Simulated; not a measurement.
**MoRu: clamped-ion strain scan**

These are results of DFT PBEsol, scalar-relativistic, plane waves, PAW, not measurements. The runs took a 420 eV cutoff, a Γ-centred 18×18×12 mesh and Gaussian smearing (0.15 eV). No spin polarisation. Energies are free energies at this smearing, counted from the undisturbed cell; pressure is positive in compression.

Reference structure (as given, not relaxed at this level; it stands at -11.4 GPa, and it needn't be the usual structure):

```yaml
crystal:
  lattice:
    - [2.77741, 0.00000, 0.00000]
    - [-1.38871, 2.40531, 0.00000]
    - [0.00000, 0.00000, 4.46371]
  atoms:
    - { symbol: Mo, position: [0.66667, 0.33333, 0.00000] }
    - { symbol: Ru, position: [0.33333, 0.66667, 0.50000] }
```

The cell is strained by ε times the Voigt pattern (0, 0, 0, 0, 1, 0) (xx, yy, zz, yz, xz, xy; engineering shear) with fractional coordinates fixed. The cell is metallic on the mesh throughout. At -11 GPa the given cell is far from its own equilibrium, so these figures belong to a strongly strained crystal.

| ε | ΔE (meV/atom) |
| --- | --- |
| -0.0200 | 1.9 |
| -0.0100 | 0.5 |
| 0.0000 | 0.0 |
| 0.0150 | 1.1 |

Cost: 4 runs of about 1.6 core-minutes in all, on Intel Xeon 6975P-C (Granite Rapids) (shared hosts).